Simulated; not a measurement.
# TiS2: the cost of one run

Method: DFT LDA, scalar-relativistic.

**1. The structure to begin with**

The structure is trigonal, space group P-3m1 (No. 164). Conventional cell: a = 3.412 Å, b = 3.412 Å, c = 5.695 Å, α = 90.00°, β = 90.00°, γ = 120.00°. Ti (site symmetry -3m) is surrounded by 6 S at 2.43 Å. S (site symmetry 3m) is surrounded by 3 Ti at 2.43 Å.

As a file:

```xyz
3
Lattice="3.4120 0.0000 0.0000 -1.7060 2.9549 0.0000 0.0000 0.0000 5.6950" Properties=species:S:1:pos:R:3 pbc="T T T"
Ti    0.0000    0.0000    0.0000
S     0.0000    1.9699    1.4238
S     1.7060    0.9850    4.2713
```

Atoms are numbered in the order of the input: Ti1, S2, S3.

**2. The deformed structure**

Space group P-3m1 before, P-3m1 after.

**3. Full-potential LAPW**

input.yaml

```yaml
crystal:
  lattice:
    - [3.3778805669, 0.0, 0.0]
    - [-1.6889402834, 2.9253303819, 0.0]
    - [0.0, 0.0, 5.695]
  atoms:
    - { symbol: Ti, position: [0.0, 0.0, 0.0] }
    - { symbol: S, position: [0.3333333333, 0.6666666667, 0.25] }
    - { symbol: S, position: [0.6666666667, 0.3333333333, 0.75] }
kpoints:
  mp_grid: { grid: [12, 12, 7] }
  band_path:
    path:
      - [0.0, 0.0, 0.0]
      - [0.5, 0.0, 0.0]
      - [0.3333333333, 0.3333333333, 0.0]
      - [0.0, 0.0, 0.0]
      - [0.0, 0.0, 0.5]
      - [0.5, 0.0, 0.5]
      - [0.3333333333, 0.3333333333, 0.5]
      - [0.0, 0.0, 0.5]
      - [0.5, 0.0, 0.5]
    npoints: 5
scf:
  occupations: { method: fermi_dirac, width: 0.05 }
hamiltonian:
  xc: lda
  pseudopotentials: { kind: all_electron, lapw: { basis_error: 0.001 } }
output:
  forces: true
  stress: true
  eigenvalues: true
```

Run with:

```
$ dft run input.yaml --threads 1 --pin off --max-ram 4096MiB --backend cpu --events-out ev --progress --plain --runs-dir out
```

**Question.** How long does this run take on 1 thread of Intel Xeon Platinum 8488C (Sapphire Rapids), shared host, and how much memory does it need?

About 25 s, with a peak of 0.57 GiB.
